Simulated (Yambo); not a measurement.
# SnSeS (P3m1) in Yambo: notebook, part 2 of 2

Yambo 5.3.0.

### 4 Optical spectrum, LDA (volume scaled by 1.04)

Contents of optics2.in:

```
optics
chi
tddft
Chimod= "ALDA"
% BndsRnXd
 1 | 33 |
%
NGsBlkXd= 4 Ry
% LongDrXd
 0 | 1 | 0 |
%
% QpntsRXd
 1 | 1 |
%
% EnRngeXd
 0 | 15 | eV
%
% DmRngeXd
 0.05 | 0.05 | eV
%
ETStpsXd= 150
FxcGRLc= 4 Ry
VXCRLvcs= 4 Ry
```

Contents of scf.in:

```
&CONTROL
  calculation = 'scf'
  prefix = 'pwscf'
  outdir = './tmp'
  pseudo_dir = './pseudo'
/
&SYSTEM
  ibrav = 0
  A = 3.80968474
  nat = 3
  ntyp = 3
  ecutwfc = 69
  nbnd = 26
  occupations = 'smearing'
  smearing = 'fd'
  degauss = 0.00367493
  force_symmorphic = .true.
/
&ELECTRONS
  conv_thr = 6d-10
  electron_maxstep = 120
  mixing_beta = 0.5
/
ATOMIC_SPECIES
Sn   118.7100 Sn.upf
Se    78.9710 Se.upf
S     32.0600 S.upf
CELL_PARAMETERS alat
   0.9999999989    0.0000000000    0.0000000000
  -0.4999999995    0.8660254029    0.0000000000
   0.0000000000    0.0000000000    1.6924685965
ATOMIC_POSITIONS alat
Sn    -0.0000000001    0.5773502686    0.0129407164
Se     0.0000000000    0.0000000000    1.2824010572
S      0.4999999995    0.2886751343    0.3971285153
K_POINTS automatic
12 12 4 0 0 0
```

Contents of nscf.in:

```
&CONTROL
  calculation = 'nscf'
  prefix = 'pwscf'
  outdir = './tmp'
  pseudo_dir = './pseudo'
/
&SYSTEM
  ibrav = 0
  A = 3.80968474
  nat = 3
  ntyp = 3
  ecutwfc = 69
  nbnd = 38
  occupations = 'fixed'
  force_symmorphic = .true.
/
&ELECTRONS
  conv_thr = 1d-08
  diago_full_acc = .true.
  diago_thr_init = 1d-06
/
ATOMIC_SPECIES
Sn   118.7100 Sn.upf
Se    78.9710 Se.upf
S     32.0600 S.upf
CELL_PARAMETERS alat
   0.9999999989    0.0000000000    0.0000000000
  -0.4999999995    0.8660254029    0.0000000000
   0.0000000000    0.0000000000    1.6924685965
ATOMIC_POSITIONS alat
Sn    -0.0000000001    0.5773502686    0.0129407164
Se     0.0000000000    0.0000000000    1.2824010572
S      0.4999999995    0.2886751343    0.3971285153
K_POINTS automatic
6 6 4 0 0 0
```

Potentials or basis: PseudoDojo 0.4.1 SR LDA standard.

Run with:

```sh
$ OMP_NUM_THREADS=1 pw.x -in scf.in > scf.out
$ OMP_NUM_THREADS=1 pw.x -in nscf.in > nscf.out
$ cd tmp/pwscf.save; p2y; mv SAVE ../..; cd ../..
$ OMP_NUM_THREADS=1 yambo
$ OMP_NUM_THREADS=1 yambo -F optics2.in -J optics2 -C optics2_out
```

Yambo's report:

```text
[... sections 02.01 to 02.04 as in the set-up run ...]

  [02.05] Energies & Occupations
  ==============================

  [X] === General ===
  [X] Electronic Temperature                        :  0.000000  0.000000 [eV K]
  [X] Bosonic    Temperature                        :  0.000000  0.000000 [eV K]
  [X] Finite Temperature mode                       : no
  [X] El. density                                   :  0.44421E+24 [cm-3]
  [X] Fermi Level                                   :  6.066646 [eV]

  [X] === Gaps and Widths ===
  [X] Conduction Band Min                           :  0.583123 [eV]
  [X] Valence Band Max                              :  0.000000 [eV]
  [X] Filled Bands                                  :  18
  [X] Empty Bands                                   :   19   38
  [X] Direct Gap                                    :  0.766053 [eV]
  [X] Direct Gap localized at k                     :  1
  [X] Indirect Gap                                  :  0.583123 [eV]
  [X] Indirect Gap between kpts                     :   3  12
  [X] Last valence band width                       :  1.250670 [eV]
  [X] 1st conduction band width                     :  1.534883 [eV]

 [03] Transferred momenta grid and indexing
 ==========================================

 IBZ Q-points                                      :  24
 BZ  Q-points                                      :  144

 K/Q-points units:
 rlu = crystal or reduced units; cc = cartesian coordinates; iku = interal k-units

 Q [ 1]         [rlu]:  0.000000  0.000000  0.000000
 Q [ 2]         [rlu]:  0.000000  0.000000  0.250000
 Q [ 3]         [rlu]:  0.000000  0.000000 -0.500000
 Q [ 4]         [rlu]:  0.17556E-16  0.16667       0.0000
 Q [ 5]         [rlu]:  0.17556E-16  0.16667      0.25000
 Q [ 6]         [rlu]:  0.17556E-16  0.16667     -0.50000
 Q [ 7]         [rlu]:  0.35111E-16  0.33333       0.0000
 Q [ 8]         [rlu]:  0.35111E-16  0.33333      0.25000
 Q [ 9]         [rlu]:  0.35111E-16  0.33333     -0.50000
 Q [10]         [rlu]: -0.52667E-16 -0.50000       0.0000
 Q [11]         [rlu]: -0.52667E-16 -0.50000      0.25000
 Q [12]         [rlu]: -0.52667E-16 -0.50000     -0.50000
 Q [13]         [rlu]:  0.166667  0.166667  0.000000
 Q [14]         [rlu]:  0.166667  0.166667  0.250000
 Q [15]         [rlu]:  0.166667  0.166667 -0.500000
 Q [16]         [rlu]:  0.166667  0.333333  0.000000
 Q [17]         [rlu]:  0.166667  0.333333  0.250000
 Q [18]         [rlu]:  0.166667  0.333333 -0.500000
 Q [19]         [rlu]:  0.333333  0.333333  0.000000
 Q [20]         [rlu]:  0.333333  0.333333  0.250000
 Q [21]         [rlu]:  0.333333  0.333333 -0.500000
 Q [22]         [rlu]: -0.17556E-16 -0.16667      0.25000
 Q [23]         [rlu]: -0.35111E-16 -0.33333      0.25000
 Q [24]         [rlu]: -0.166667 -0.333333  0.250000

 [04] Dipoles
 ============

  [04.01] Setup: observables and procedures
  =========================================

  [WARNING] [x,Vnl] slows the Dipoles computation. To neglect it rename the ns.kb_pp file
  [WF-Oscillators/G space/Transverse up loader] Normalization (few states)  min/max  :  0.47705E-17   1.0000

  [WR./optics2//ndb.dipoles]------------------------------------------------------
   Brillouin Zone Q/K grids (IBZ/BZ)                :   24  144   24  144
   RL vectors                                       :   6461 [WF]
   Fragmentation                                    : yes
   Electronic Temperature                           :  0.000000 [K]
   Bosonic    Temperature                           :  0.000000 [K]
   DIP band range                                   :    1   33
   DIP band range limits                            :  18  19
   DIP e/h energy range                             : -1.000000 -1.000000 [eV]
   RL vectors in the sum                            :   6461
   [r,Vnl] included                                 : yes
   Bands ordered                                    : yes
   Direct v evaluation                              : no
   Approach used                                    : G-space v
   Dipoles computed                                 : R V P [G-space]
   Wavefunctions                                    : Slater exchange(X)+Perdew & Wang(C)

  [WARNING] [r,Vnl^pseudo] included in position and velocity dipoles.

  [WARNING] In case H contains other non local terms, these are neglected

 [05] Optics
 ===========

 [xc] Functional : Slater exchange(X)+Perdew & Wang(C)
 [xc] LIBXC used to calculate xc functional
  PP Number of Atomic Species                      :  3
  NLCC RL compoments                               :   42203
 [X-CG] R(p) Tot o/o(of R):    6249   38880     100
```

Run time: 87 s. Hardware: 1 thread of AMD EPYC 9R45 (Zen 5), shared host; peak memory 0.46 GiB.

Results:

```yaml
Band_gap_on_the_k_mesh_mean-field_level: 0.58 eV, indirect (least direct gap 0.77 eV)
Electronic_dielectric_constant_along_the_field: 14.37
Electronic_dielectric_constant_along_the_field_independent_particles: 15.00
```

Dielectric function (along the field direction of the input):
| energy (eV) | real part | imaginary part |
| --- | --- | --- |
| 0.30 | 14.82 | 0.38 |
| 0.60 | 17.32 | 1.26 |
| 1.01 | 15.83 | 3.69 |
| 1.41 | 19.32 | 5.13 |
| 1.71 | 5.62 | 6.63 |
| 2.11 | 13.95 | 4.38 |
| 2.52 | 13.22 | 3.59 |
| 2.92 | 20.12 | 20.06 |
| 3.22 | 7.58 | 13.15 |
| 3.62 | -13.04 | 22.86 |
| 4.03 | -5.53 | 32.31 |
| 4.43 | 3.98 | 10.41 |
| 4.73 | -2.44 | 9.21 |
| 5.13 | -0.35 | 7.08 |
| 5.54 | -4.14 | 8.44 |
| 5.94 | -0.48 | 5.77 |
| 6.24 | -4.04 | 8.77 |
| 6.64 | -3.48 | 5.38 |
| 7.05 | -3.29 | 3.29 |
| 7.45 | -2.21 | 2.83 |
| 7.75 | -0.40 | 2.35 |
| 8.15 | 0.43 | 2.62 |
| 8.56 | -1.83 | 2.93 |
| 8.96 | -1.84 | 1.79 |
| 9.26 | -1.13 | 2.16 |
| 9.66 | -0.93 | 3.13 |
| 10.07 | -1.31 | 1.49 |
| 10.47 | -0.86 | 1.17 |
| 10.77 | -1.12 | 1.75 |
| 11.17 | -0.75 | 1.23 |
| 11.58 | -1.38 | 1.33 |
| 11.98 | -0.60 | 0.97 |
| 12.28 | -0.93 | 0.77 |
| 12.68 | -0.66 | 0.92 |
| 13.09 | -0.36 | 0.86 |
| 13.49 | -0.06 | 0.61 |
| 13.79 | -0.28 | 0.97 |
| 14.19 | -0.42 | 0.56 |
| 14.60 | -0.31 | 0.65 |
| 15.00 | -0.27 | 0.62 |

Caveat: spectra need much finer meshes, so this one isn't converged; these spectra lack excitons; spin-orbit coupling is left out, which moves the levels of the heavy elements.

### 5 Overview

```tsv
broadening	kernel	top of the energy range	energy points	cutoff of the response matrix	gap on the mesh (eV)
0.1 eV	none (independent particles)	10 eV	300	-	0.58
0.05 eV	Hartree (RPA with local fields)	10 eV	200	3 Ry	0.58
0.05 eV	adiabatic LDA	15 eV	150	4 Ry	0.58
```

Alike in all rows: task optical spectrum; level LDA; potentials or basis PseudoDojo 0.4.1 SR LDA standard; no spin polarisation; cell volume scaled by 1.04; k mesh 6 × 6 × 4; cutoff (eV) 939; smearing fixed.

Caveats: spectra need much finer meshes, so this one isn't converged; spin-orbit coupling is left out, which moves the levels of the heavy elements; these spectra lack excitons (some runs); independent-particle spectra lack excitons (some runs).

Total energies depend on the potentials used, so only differences within one code and one set of settings carry meaning.
